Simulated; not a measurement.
ZrCu: computed DOS

```
CELL_PARAMETERS angstrom
3.24219 0.00000 0.00000
0.00000 4.13822 0.00000
-1.51036 0.00000 5.29850
ATOMIC_POSITIONS crystal
Zr 0.35260 0.75000 0.19368
Zr 0.64740 0.25000 0.80632
Cu 0.05922 0.75000 0.63770
Cu 0.94078 0.25000 0.36230
```

The cell is the one relaxed in the Materials Project (mp-1067210), not relaxed further here; entries there can be hypothetical.

Method: DFT, r2SCAN, all-electron LAPW, scalar-relativistic.

The runs use a Γ-centred 13×10×8 k mesh, Fermi–Dirac smearing of 0.03 eV, basis error target 0.5 meV/atom, no spin polarisation.

States per eV and cell, averaged over 0.4 eV, from -7.8 to 3.2 eV, with energies (bin centres) from the Fermi level; empty bins are left out. The partial columns, the largest 5 alone, are projections on Löwdin-orthogonalised atomic shells (those that the program's projection atoms carry: the occupied ones and, for some elements, an empty d or f shell; other empty shells have no column), summed over atoms of an element. Weights on diffuse s and p shells depend on that basis and aren't pure angular character.

| E (eV) | total | Cu 3d | Zr 4d | Cu 4s | Zr 5s | Zr 4p |
| --- | --- | --- | --- | --- | --- | --- |
| -7.7 | 0.01 | 0.00 | 0.00 | 0.00 | 0.00 | 0.00 |
| -7.3 | 0.17 | 0.00 | 0.00 | 0.08 | 0.08 | 0.00 |
| -6.9 | 0.32 | 0.00 | 0.01 | 0.16 | 0.13 | 0.00 |
| -6.5 | 0.51 | 0.01 | 0.02 | 0.26 | 0.19 | 0.01 |
| -6.1 | 0.62 | 0.02 | 0.04 | 0.32 | 0.20 | 0.01 |
| -5.7 | 0.75 | 0.06 | 0.09 | 0.37 | 0.20 | 0.02 |
| -5.3 | 1.17 | 0.21 | 0.22 | 0.51 | 0.19 | 0.02 |
| -4.9 | 1.73 | 0.52 | 0.40 | 0.56 | 0.21 | 0.02 |
| -4.5 | 2.79 | 1.52 | 0.55 | 0.45 | 0.23 | 0.02 |
| -4.1 | 12.22 | 10.05 | 1.36 | 0.25 | 0.47 | 0.03 |
| -3.7 | 11.92 | 10.58 | 0.80 | 0.19 | 0.27 | 0.03 |
| -3.3 | 9.94 | 8.90 | 0.64 | 0.10 | 0.24 | 0.02 |
| -2.9 | 13.91 | 12.45 | 0.86 | 0.25 | 0.27 | 0.03 |
| -2.5 | 3.33 | 1.73 | 0.88 | 0.49 | 0.17 | 0.02 |
| -2.1 | 1.14 | 0.43 | 0.34 | 0.21 | 0.13 | 0.01 |
| -1.7 | 1.49 | 0.28 | 0.74 | 0.14 | 0.26 | 0.01 |
| -1.3 | 3.22 | 0.43 | 1.97 | 0.18 | 0.44 | 0.02 |
| -0.9 | 2.87 | 0.32 | 1.91 | 0.12 | 0.28 | 0.01 |
| -0.5 | 3.26 | 0.34 | 2.38 | 0.11 | 0.13 | 0.01 |
| -0.1 | 4.48 | 0.36 | 3.37 | 0.12 | 0.14 | 0.02 |
| 0.3 | 3.72 | 0.31 | 2.62 | 0.14 | 0.12 | 0.01 |
| 0.7 | 4.07 | 0.30 | 3.02 | 0.11 | 0.11 | 0.01 |
| 1.1 | 2.84 | 0.21 | 2.18 | 0.06 | 0.10 | 0.00 |
| 1.5 | 2.04 | 0.11 | 1.69 | 0.04 | 0.05 | 0.00 |
| 1.9 | 1.40 | 0.07 | 1.19 | 0.03 | 0.04 | 0.00 |
| 2.3 | 2.88 | 0.13 | 2.51 | 0.04 | 0.08 | 0.00 |
| 2.7 | 3.41 | 0.13 | 3.01 | 0.03 | 0.09 | 0.00 |
| 3.1 | 3.53 | 0.11 | 3.13 | 0.04 | 0.10 | 0.00 |

Q: Which of the resolved shells contributes most within 0.3 eV of the Fermi level?

A: Zr 4d, with 75 % of all states there; Cu 3d follows with 8 %.

Q: Where is the centre of the filled Cu 3d states between -14 eV and the top of the filled states?

A: -3.41 eV from the Fermi level.

The run behind this (4 atoms in its input) needed 12 min of wall time on one thread (processor not recorded). Command: `dft run input.yaml --threads 1 --pin off --max-ram 4096MiB --backend cpu --events-out ev --progress --plain --runs-dir out`. The program was a development build.
